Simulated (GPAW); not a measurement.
Runs of GPAW 26.7.0 on Ti4Ag3. The cell holds a slab with vacuum, 7 atoms: a = 2.902 Å, b = 2.902 Å, c = 27.231 Å, α = 90.00°, β = 90.00°, γ = 90.00°. 

| task | level | potentials or basis | cell | series job | gap on the mesh (eV) | largest force (eV/Å) | work function (eV) |
| --- | --- | --- | --- | --- | --- | --- | --- |
| single point | WC | PAW data sets generated in the run's folder for this functional, pw | the (0 0 1) slab of TiAg, cut from the database cell, not relaxed | - | none | (a) | (b) |
| single point | LDA | the program's PAW data sets (release 1.2.1) made for this functional, pw | the (0 0 1) slab of TiAg, cut from the database cell, not relaxed | - | none | 0.54 | 4.30 |
| single point | RPBE | the program's PAW data sets (release 1.2.1) made for this functional, pw | the (0 0 1) slab of TiAg, cut from the database cell, not relaxed | - | none | 0.19 | 3.90 |
| single point | PBEsol | PAW data sets generated in the run's folder for this functional, pw | the (0 0 1) slab of TiAg, cut from the database cell, not relaxed | - | none | 0.31 | 4.12 |
| single point | revPBE | the program's PAW data sets (release 1.2.1) made for this functional, pw | the (0 0 1) slab of TiAg, cut from the database cell, not relaxed | - | none | 0.14 | 3.91 |
| single point | BEEF-vdW | GPAW PAW data sets (gpaw-data 1.2.1), pw | the (0 0 1) slab of TiAg, cut from the database cell, not relaxed | - | none | 0.27 | 4.19 |
| single point | vdW-DF-cx | GPAW PAW data sets (gpaw-data 1.2.1), pw | the (0 0 1) slab of TiAg, cut from the database cell, not relaxed | - | none | 0.11 | (c) |

Alike in all rows: no spin polarisation; k mesh 9 × 9 × 1; cutoff (eV) 450; smearing fermi-dirac 0.05 eV.

**Question.** Fill in the values left out.

**Answer.** (a) 0.29; (b) 4.09; (c) 4.15.

Caveats: the PAW data sets were made with another functional, which shifts forces and pressure a little (some runs).

A k mesh can miss the band edges, and the runs leave out spin-orbit coupling on Ag.

A gap of «none» marks a metal or a gap under the smearing width.

Runs at the PBE level aren't shown here.

Wall times with 7 atoms in the input: PBEsol single point, 88 s; LDA single point, 90 s; WC single point, 92 s; revPBE single point, 95 s; RPBE single point, 97 s; vdW-DF-cx single point, 99 s; BEEF-vdW single point, 1.8 min. They ran on one thread of Intel Xeon 6975P-C (Granite Rapids). Each time covers all that its run computed. The hosts were shared, so the times are rough.
